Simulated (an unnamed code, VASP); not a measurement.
# Cross-check of AlN between VASP and the unnamed code, part 2 of 2

Aim: how closely do two programs agree when they are given the same cell, functional and k mesh? The structure shown comes from an earlier run, which isn't shown and may have moved the atoms alone.

VASP 6.6.1 and the unnamed code.

So far: The structure; the unnamed code: elastic constants, r2SCAN.

**3. VASP: elastic constants, r2SCAN**

Level of this step: r2SCAN; plane waves and PAW (Al, N) (VASP).

The same cell, functional, mesh and smearing now go to VASP, with its own data sets.

Lines of VASP's logs that name or quote its potential files are left out.

Input file INCAR:

```
SYSTEM = AlN
PREC = Accurate
ENCUT = 660
EDIFF = 1E-08
NELM = 120
ISMEAR = 0
SIGMA = 0.02
LREAL = .FALSE.
ALGO = Normal
METAGGA = R2SCAN
LASPH = .TRUE.
NBANDS = 14
LORBIT = 11
LWAVE = .FALSE.
LCHARG = .FALSE.
ISIF = 3
IBRION = 6
NFREE = 2
POTIM = 0.015
NSW = 1
GGA_COMPAT = .FALSE.
EFERMI = MIDGAP
LMIXTAU = .TRUE.
KPAR = 2
```

Input file POSCAR:

```
AlN
1.0
    3.1067016594      0.0000000000      0.0000000000
   -1.5533508297      2.6904825590      0.0000000000
    0.0000000000      0.0000000000      4.9783312735
Al N
2 2
Direct
    0.6666666666      0.3333333332      0.0001908748
    0.3333333332      0.6666666666      0.5001908748
    0.6666666666      0.3333333332      0.3818091252
    0.3333333332      0.6666666666      0.8818091252
```

Input file KPOINTS:

```
Automatic mesh
0
Gamma
9 9 4
0 0 0
```

PAW data sets: Al and N (PBE family, release 64).

The run is started by

```sh
> mpirun -np 2 vasp_std
```

Numbers of over 12 decimals in the logs are rounded to 6 here.

The program printed:

```text
[banner, memory and clock lines left out]
running    2 mpi-ranks, on    1 nodes
 distrk:  each k-point on    1 cores,    2 groups
 distr:  one band on    1 cores,    1 groups

 POSCAR found type information on POSCAR AlN
 POSCAR found :  2 types and       4 ions
|                                                                             |
|               ----> ADVICE to this user running VASP <----                  |
|                                                                             |
|     You enforced a specific xc type in the INCAR file but a different       |
|     [... a line on the potential file left out ...]
|     I HOPE YOU KNOW WHAT YOU ARE DOING!                                     |
|                                                                             |

 LDA part: xc-table for (None), standard interpolation
 POSCAR, INCAR and KPOINTS ok, starting setup
 FFT: planning ... GRIDC
 FFT: planning ... GRID_SOFT
 FFT: planning ... GRID
 WAVECAR not read
 entering main loop
       N       E                     dE             d eps       ncg     rms          rms(c)
DAV:   1     0.500987553727E+02    0.50099E+02   -0.88871E+03  1008   0.129E+03
DAV:   2    -0.419345953156E+02   -0.92033E+02   -0.83152E+02  1362   0.255E+02
DAV:   3    -0.470732767644E+02   -0.51387E+01   -0.51114E+01  1404   0.652E+01
DAV:   4    -0.471158688734E+02   -0.42592E-01   -0.42586E-01  1134   0.669E+00
DAV:   5    -0.471164296993E+02   -0.56083E-03   -0.56077E-03  1410   0.768E-01    0.126E+01
DAV:   6    -0.389932272036E+02    0.81232E+01   -0.11519E+01  1242   0.268E+01    0.559E+00
DAV:   7    -0.379344167398E+02    0.10588E+01   -0.97294E-01  1110   0.901E+00    0.314E+00
DAV:   8    -0.401120654119E+02   -0.21776E+01   -0.10940E+00  1230   0.108E+01    0.224E+00
DAV:   9    -0.382428897061E+02    0.18692E+01   -0.77255E-01  1038   0.102E+01    0.535E-01
DAV:  10    -0.382203961626E+02    0.22494E-01   -0.74115E-02  1134   0.307E+00    0.527E-01
DAV:  11    -0.383106880120E+02   -0.90292E-01   -0.18151E-02  1086   0.128E+00    0.410E-01
DAV:  12    -0.384161366712E+02   -0.10545E+00   -0.24213E-02  1008   0.179E+00    0.259E-01
DAV:  13    -0.384516081855E+02   -0.35472E-01   -0.18234E-02  1020   0.130E+00    0.105E-01
DAV:  14    -0.384524838205E+02   -0.87563E-03   -0.17023E-03  1128   0.518E-01    0.933E-02
[...]
DAV:  20    -0.384543863378E+02   -0.46914E-05   -0.12940E-06  1146   0.146E-02    0.174E-03
DAV:  21    -0.384543841399E+02    0.21979E-05   -0.56062E-08  1416   0.320E-03    0.163E-03
DAV:  22    -0.384543862605E+02   -0.21206E-05   -0.98296E-08  1116   0.420E-03    0.508E-04
DAV:  23    -0.384543856479E+02    0.61259E-06   -0.12605E-08   822   0.165E-03    0.356E-04
DAV:  24    -0.384543858760E+02   -0.22812E-06   -0.43155E-09   696   0.706E-04    0.424E-05
DAV:  25    -0.384543857491E+02    0.12690E-06   -0.71617E-10   636   0.333E-04    0.374E-05
DAV:  26    -0.384543857843E+02   -0.35125E-07   -0.71080E-11   582   0.124E-04    0.231E-05
DAV:  27    -0.384543857761E+02    0.82077E-08   -0.13338E-10   570   0.155E-04
   1 F= -.38454386E+02 E0= -.38454386E+02  d E =0.000000E+00
[...]
16 F= -.38451810E+02 E0= -.38451810E+02  d E =0.000000E+00
[...]
17 F= -.38451850E+02 E0= -.38451850E+02  d E =0.000000E+00
[...]
18 F= -.38452523E+02 E0= -.38452523E+02  d E =0.000000E+00
[...]
19 F= -.38452523E+02 E0= -.38452523E+02  d E =0.000000E+00
[...]
20 F= -.38452068E+02 E0= -.38452068E+02  d E =0.000000E+00
 Finite differences progress:
  Degree of freedom:  10/ 10
  Displacement:        1/  2
  Total:              19/ 20
 bond charge predicted
       N       E                     dE             d eps       ncg     rms          rms(c)
DAV:   1    -0.384559029443E+02   -0.38351E-02   -0.33425E+00  1204   0.146E+01    0.338E-01
DAV:   2    -0.384525629793E+02    0.33400E-02   -0.24818E-02  1576   0.141E+00    0.160E-01
DAV:   3    -0.384495069612E+02    0.30560E-02   -0.50964E-03  1444   0.960E-01    0.601E-02
DAV:   4    -0.384513410421E+02   -0.18341E-02   -0.24860E-03  1282   0.685E-01    0.318E-02
DAV:   5    -0.384518274929E+02   -0.48645E-03   -0.64012E-04  1324   0.361E-01    0.183E-02
DAV:   6    -0.384519188137E+02   -0.91321E-04   -0.20398E-04  1372   0.193E-01    0.953E-03
DAV:   7    -0.384519957087E+02   -0.76895E-04   -0.22569E-05  1456   0.602E-02    0.497E-03
DAV:   8    -0.384519928052E+02    0.29035E-05   -0.21573E-06  1558   0.218E-02    0.417E-03
DAV:   9    -0.384519974315E+02   -0.46263E-05   -0.66657E-07  1456   0.110E-02    0.160E-03
DAV:  10    -0.384519993325E+02   -0.19011E-05   -0.16363E-06  1306   0.166E-02    0.905E-04
DAV:  11    -0.384519996911E+02   -0.35855E-06   -0.18568E-07  1378   0.467E-03    0.821E-04
DAV:  12    -0.384519996807E+02    0.10333E-07   -0.69933E-09  1208   0.110E-03    0.389E-04
DAV:  13    -0.384519998516E+02   -0.17092E-06   -0.17390E-08  1214   0.174E-03    0.433E-04
DAV:  14    -0.384519999047E+02   -0.53023E-07   -0.26647E-09   770   0.677E-04    0.724E-05
DAV:  15    -0.384519998937E+02    0.10925E-07   -0.31292E-10   698   0.201E-04    0.346E-05
DAV:  16    -0.384519999059E+02   -0.12121E-07   -0.12233E-10   692   0.167E-04    0.240E-05
DAV:  17    -0.384519998996E+02    0.62953E-08   -0.37267E-11   656   0.842E-05
  21 F= -.38452000E+02 E0= -.38452000E+02  d E =0.000000E+00
 Finite differences progress:
  Degree of freedom:  10/ 10
  Displacement:        2/  2
  Total:              20/ 20
```

Parts of OUTCAR (step 3):

```text
ion  position               nearest neighbor table
   1  0.667  0.333  0.000-   4 1.89   4 1.89   4 1.89   3 1.90   2 3.07   2 3.07   2 3.07   2 3.07
                             2 3.07   2 3.07
   2  0.333  0.667  0.500-   3 1.89   3 1.89   3 1.89   4 1.90   1 3.07   1 3.07   1 3.07   1 3.07
                             1 3.07   1 3.07
   3  0.667  0.333  0.382-   2 1.89   2 1.89   2 1.89   1 1.90
   4  0.333  0.667  0.882-   1 1.89   1 1.89   1 1.89   2 1.90

  LATTYP: Found a hexagonal cell.
 ALAT       =     3.1067016594
 C/A-ratio  =     1.6024490985

 Subroutine GETGRP returns: Found 12 space group operations
 (whereof  6 operations were pure point group operations)

The static configuration has the point symmetry C_3v.
 The point group associated with its full space group is C_6v.

 Found     36 irreducible k-points:

   k-points           NKPTS =     36   k-points in BZ     NKDIM =     36   number of bands    NBANDS=     14

   dimension x,y,z NGX =    28 NGY =   28 NGZ =   42
   dimension x,y,z NGXF=    56 NGYF=   56 NGZF=   84

   ENCUT  =  660.0 eV  48.51 Ry    6.96 a.u.   6.51  6.51 10.43*2*pi/ulx,y,z

   NELECT =      16.0000    total number of electrons

 k-points in reciprocal lattice and weights: Automatic mesh
   0.00000000  0.00000000  0.00000000       0.003
   0.11111111 -0.00000000  0.00000000       0.019
   0.22222222  0.00000000  0.00000000       0.019
   0.33333333  0.00000000  0.00000000       0.019
   0.44444444  0.00000000  0.00000000       0.019
   0.11111111  0.11111111  0.00000000       0.019
   0.22222222  0.11111111  0.00000000       0.037
   0.33333333  0.11111111  0.00000000       0.037
   0.44444444  0.11111111  0.00000000       0.019
[...]
0.33333333  0.22222222  0.50000000       0.037
   0.33333333  0.33333333  0.50000000       0.006

 average (electrostatic) potential at core
       1 -74.4928       2 -74.5453       3 -62.7259       4 -62.7317

 E-fermi :   8.3651

 k-point     1 :       0.0000    0.0000    0.0000
  band No.  band energies     occupation
    ...
      4       5.0445      2.00000
      5       5.0445      2.00000
      6       5.7055      2.00000
      7       5.7055      2.00000
      8       5.8937      2.00000
      9      10.8365      0.00000
     10      13.4531      0.00000
     11      17.5107      0.00000
     12      17.9650      0.00000
     13      17.9650      0.00000
    ...

 k-point     2 :       0.1111   -0.0000    0.0000
  band No.  band energies     occupation
    ...
      4       4.3423      2.00000
      5       4.8428      2.00000
      6       5.0356      2.00000
      7       5.6783      2.00000
      8       5.8235      2.00000
      9      11.5235      0.00000
     10      14.0722      0.00000
     11      16.7614      0.00000
     12      17.0320      0.00000
     13      18.4433      0.00000
    ...

 k-point     3 :       0.2222    0.0000    0.0000
  band No.  band energies     occupation
    ...
      4       2.8280      2.00000
      5       3.7622      2.00000
      6       4.4277      2.00000
      7       5.5470      2.00000
      8       5.5614      2.00000
      9      12.6695      0.00000
     10      14.5441      0.00000
     11      15.0791      0.00000
     12      16.7171      0.00000
     13      18.6373      0.00000
    ...

[...]
...
      4       3.5083      2.00000
      5       3.7218      2.00000
      6       4.7852      2.00000
      7       5.4396      2.00000
      8       5.6580      2.00000
      9      12.4572      0.00000
     10      14.9319      0.00000
     11      15.6789      0.00000
     12      15.9713      0.00000
     13      18.5977      0.00000
    ...

  Total       -0.1705032     -0.1705032      0.1052235     -0.0000000     -0.0000000      0.0000000
  in kB       -6.5649213     -6.5649213      4.0514440     -0.0000000     -0.0000000      0.0000000
  external PRESSURE =      -3.0261328 kB  Pullay stress =       0.0000000 kB

  energy-cutoff  :      660.00
  volume of cell :       41.61
      direct lattice vectors                 reciprocal lattice vectors
     3.106701659  0.000000000  0.000000000     0.321884786  0.185840268  0.000000000
    -1.553350830  2.690482559  0.000000000     0.000000000  0.371680536  0.000000000
     0.000000000  0.000000000  4.978331274     0.000000000  0.000000000  0.200870522

 POSITION                                       TOTAL-FORCE (eV/Angst)
 -----------------------------------------------------------------------------------
      1.55335      0.89683      0.00095         0.000000     -0.000000     -0.099342
     -0.00000      1.79366      2.49012        -0.000000      0.000000     -0.104067
      1.55335      0.89683      1.88577         0.000000      0.000000      0.318876
     -0.00000      1.79366      4.38994        -0.000000      0.000000     -0.115467
 -----------------------------------------------------------------------------------
    total drift:                                0.000000      0.000000      0.007485

  FREE ENERGIE OF THE ION-ELECTRON SYSTEM (eV)
  ---------------------------------------------------
  free  energy   TOTEN  =       -38.4519998996 eV

  energy  without entropy=      -38.4519998996  energy(sigma->0) =      -38.45199990

  SYMMETRIZED ELASTIC MODULI (kBar)
 Direction    XX          YY          ZZ          XY          YZ          ZX
 --------------------------------------------------------------------------------
 XX        4808.9866   1044.9774    659.9052      0.0000      0.0000      0.0000
 YY        1044.9774   4808.9866    659.9052      0.0000      0.0000      0.0000
 ZZ         659.9052    659.9052   4754.7097      0.0000     -0.0000     -0.0000
 XY           0.0000      0.0000      0.0000   1882.0046      0.0000      0.0000
 YZ          -0.0000      0.0000     -0.0000      0.0000   1376.6516      0.0000
 ZX          -0.0000      0.0000     -0.0000      0.0000      0.0000   1376.6514
 --------------------------------------------------------------------------------

 Eigenvectors and eigenvalues of the dynamical matrix
 ----------------------------------------------------

   1 f  =   22.285295 THz   140.022637 2PiTHz  743.357422 cm-1    92.164533 meV
             X         Y         Z           dx          dy          dz
      1.553351  0.896828  0.000950    -0.000000   -0.000000   -0.030432
     -0.000000  1.793655  2.490116    -0.000000   -0.000000    0.030432
      1.553351  0.896828  1.900772     0.000000    0.000000   -0.706452
     -0.000000  1.793655  4.389938     0.000000    0.000000    0.706452

   2 f  =   20.415265 THz   128.272895 2PiTHz  680.979949 cm-1    84.430715 meV
             X         Y         Z           dx          dy          dz
      1.553351  0.896828  0.000950     0.413267    0.000001    0.000000
     -0.000000  1.793655  2.490116     0.413267    0.000001   -0.000000
      1.553351  0.896828  1.900772    -0.573768   -0.000001    0.000000
     -0.000000  1.793655  4.389938    -0.573768   -0.000001    0.000000

   3 f  =   20.415265 THz   128.272895 2PiTHz  680.979949 cm-1    84.430715 meV
             X         Y         Z           dx          dy          dz
      1.553351  0.896828  0.000950    -0.000001    0.413267   -0.000000
     -0.000000  1.793655  2.490116    -0.000001    0.413267    0.000000
      1.553351  0.896828  1.900772     0.000001   -0.573768    0.000000
     -0.000000  1.793655  4.389938     0.000001   -0.573768    0.000000

   4 f  =   20.025619 THz   125.824678 2PiTHz  667.982762 cm-1    82.819270 meV
             X         Y         Z           dx          dy          dz
      1.553351  0.896828  0.000950    -0.377901   -0.000002   -0.000000
     -0.000000  1.793655  2.490116     0.377901    0.000002    0.000000
      1.553351  0.896828  1.900772    -0.597655   -0.000003   -0.000000
     -0.000000  1.793655  4.389938     0.597655    0.000003   -0.000000

   5 f  =   20.025619 THz   125.824678 2PiTHz  667.982762 cm-1    82.819270 meV
             X         Y         Z           dx          dy          dz
      1.553351  0.896828  0.000950     0.000002   -0.377901    0.000000
     -0.000000  1.793655  2.490116    -0.000002    0.377901   -0.000000
      1.553351  0.896828  1.900772     0.000003   -0.597655    0.000000
     -0.000000  1.793655  4.389938    -0.000003    0.597655   -0.000000

   6 f  =   18.724390 THz   117.648813 2PiTHz  624.578428 cm-1    77.437821 meV
             X         Y         Z           dx          dy          dz
      1.553351  0.896828  0.000950     0.000000   -0.000000    0.415477
     -0.000000  1.793655  2.490116    -0.000000    0.000000    0.415477
      1.553351  0.896828  1.900772     0.000000   -0.000000   -0.572170
     -0.000000  1.793655  4.389938    -0.000000   -0.000000   -0.572170

   7 f  =   16.898695 THz   106.177630 2PiTHz  563.679778 cm-1    69.887354 meV
             X         Y         Z           dx          dy          dz
      1.553351  0.896828  0.000950     0.000000   -0.000000   -0.706452
     -0.000000  1.793655  2.490116    -0.000000    0.000000    0.706452
      1.553351  0.896828  1.900772     0.000000   -0.000000    0.030432
     -0.000000  1.793655  4.389938    -0.000000    0.000000   -0.030432

   8 f  =    7.511794 THz    47.197992 2PiTHz  250.566466 cm-1    31.066268 meV
             X         Y         Z           dx          dy          dz
      1.553351  0.896828  0.000950     0.597655    0.000020    0.000000
     -0.000000  1.793655  2.490116    -0.597655   -0.000020    0.000000
      1.553351  0.896828  1.900772    -0.377901   -0.000013    0.000000
     -0.000000  1.793655  4.389938     0.377901    0.000013    0.000000

   9 f  =    7.511794 THz    47.197992 2PiTHz  250.566466 cm-1    31.066268 meV
             X         Y         Z           dx          dy          dz
      1.553351  0.896828  0.000950    -0.000020    0.597655   -0.000000
     -0.000000  1.793655  2.490116     0.000020   -0.597655    0.000000
      1.553351  0.896828  1.900772     0.000013   -0.377901   -0.000000
     -0.000000  1.793655  4.389938    -0.000013    0.377901   -0.000000

  10 f/i=    0.001249 THz     0.007847 2PiTHz    0.041656 cm-1     0.005165 meV
             X         Y         Z           dx          dy          dz
      1.553351  0.896828  0.000950    -0.209241   -0.534255    0.000000
     -0.000000  1.793655  2.490116    -0.209241   -0.534255    0.000000
      1.553351  0.896828  1.900772    -0.150710   -0.384807    0.000000
     -0.000000  1.793655  4.389938    -0.150710   -0.384807    0.000000

  11 f/i=    0.001249 THz     0.007847 2PiTHz    0.041656 cm-1     0.005165 meV
             X         Y         Z           dx          dy          dz
      1.553351  0.896828  0.000950    -0.534255    0.209241   -0.000000
     -0.000000  1.793655  2.490116    -0.534255    0.209241   -0.000000
      1.553351  0.896828  1.900772    -0.384807    0.150710   -0.000000
     -0.000000  1.793655  4.389938    -0.384807    0.150710   -0.000000

  12 f/i=    0.071071 THz     0.446552 2PiTHz    2.370674 cm-1     0.293926 meV
             X         Y         Z           dx          dy          dz
      1.553351  0.896828  0.000950     0.000000   -0.000000   -0.572170
     -0.000000  1.793655  2.490116     0.000000   -0.000000   -0.572170
      1.553351  0.896828  1.900772     0.000000   -0.000000   -0.415477
     -0.000000  1.793655  4.389938     0.000000   -0.000000   -0.415477

 ELASTIC MODULI CONTR FROM IONIC RELAXATION (kBar)
 Direction    XX          YY          ZZ          XY          YZ          ZX
 --------------------------------------------------------------------------------
 XX        -696.3351    346.2764    391.9014     -0.0000     -0.0000      0.0000
 YY         346.2764   -696.3351    391.9014      0.0000      0.0000     -0.0000
 ZZ         391.9014    391.9014   -877.4912     -0.0000     -0.0000      0.0000
 XY          -0.0000      0.0000     -0.0000   -521.3058     -0.0000      0.0000
 YZ          -0.0000      0.0000     -0.0000     -0.0000   -134.9722     -0.0000
 ZX           0.0000     -0.0000      0.0000     -0.0000     -0.0000   -134.9720
 --------------------------------------------------------------------------------

 TOTAL ELASTIC MODULI (kBar)
 Direction    XX          YY          ZZ          XY          YZ          ZX
 --------------------------------------------------------------------------------
 XX        4112.6515   1391.2538   1051.8066     -0.0000     -0.0000      0.0000
 YY        1391.2538   4112.6515   1051.8066      0.0000      0.0000     -0.0000
 ZZ        1051.8066   1051.8066   3877.2185     -0.0000     -0.0000      0.0000
 XY          -0.0000      0.0000     -0.0000   1360.6988     -0.0000      0.0000
 YZ          -0.0000      0.0000     -0.0000     -0.0000   1241.6794     -0.0000
 ZX           0.0000     -0.0000      0.0000     -0.0000     -0.0000   1241.6794
 --------------------------------------------------------------------------------

 total charge
# of ion       s       p       d       tot
------------------------------------------
    1        0.367   0.450   0.000   0.817
    2        0.367   0.450   0.000   0.817
    3        1.227   2.668   0.000   3.895
    4        1.227   2.668   0.000   3.895
--------------------------------------------------
tot          3.189   6.235   0.000   9.425

[... 1 further part left out ...]
```

Levels, forces or a CONTCAR printed for this step are those of its last displaced cell, not of the structure at rest.

**4. Comparison**

Known differences besides the potentials themselves: VASP keeps PBE cores, the unnamed code makes them for the functional; the cutoff is 500 eV in the unnamed code and 660 eV in VASP; VASP takes each elastic constant from one size of strain, the unnamed code from those that its log lists. Total energies have different zeros and are not compared.

Both answers:

```csv
quantity,unnamed code,VASP,difference
C11 (GPa),408.5,411.3,-0.68 %
C22 (GPa),408.5,411.3,-0.68 %
C33 (GPa),384.7,387.7,-0.77 %
C12 (GPa),138.3,139.1,-0.62 %
C13 (GPa),105.1,105.2,-0.08 %
C23 (GPa),105.1,105.2,-0.08 %
C44 (GPa),123.3,124.2,-0.67 %
C55 (GPa),123.3,124.2,-0.67 %
C66 (GPa),135.1,136.1,-0.71 %
```

**5. Summary of results**

```
difference in C33 (elastic constants, r2SCAN) : -0.77 %
```

What this shows: The difference in C33 is -0.77 % (elastic constants, r2SCAN), within the 5 % picked in this series as the mark of a large difference. How closely two codes agree says nothing of how well the functional describes the real material.

[Lines on the potential files, build, host, timing and source positions are cut from VASP's logs without a mark.]

[Logs are printed without paths, hosts, clocks, repeated set-up lines and the standing remarks that a program may print on its own settings, such as how far it seeks lower states.]

[Hosts, paths, dates, database ids (printed as entryN), source tags and the programs' standing remarks are cut or masked in the printed files.]

[VASP runs that did not converge can be left out without a line of their own.]
